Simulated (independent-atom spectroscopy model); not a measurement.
Microprobe k-ratios of HfS

Material: HfS, density 10.274 g/cm³ (from a DFT-relaxed cell). k-ratios are calculated against notional pure-element standards by Monte Carlo with 8000 tracks; absorption is included, secondary fluorescence is not, and H to Be give no line.

Input settings:

```yaml
task: "epma"
elements: ["Hf", "S"]
counts: [1, 1]
density: 10.274   # g/cm^3
beam_energy: 20.0   # keV
take_off_angle: 52.5   # deg
```

Beam 20 keV at normal incidence, take-off angle 52.5°.

```tsv
line	mass share (%)	k-ratio	k / mass fraction	escaping fraction	mean depth (nm)
Hf Lα	84.8	0.796	0.94	0.96	210
S Kα	15.2	0.100	0.66	0.48	280
```

Run: 0.81 s of CPU time on 1 thread of Intel(R) Xeon(R) Processor @ 2.60GHz (shared host), peak memory 0.87 GiB. The time includes the standards where they had not yet been cached.
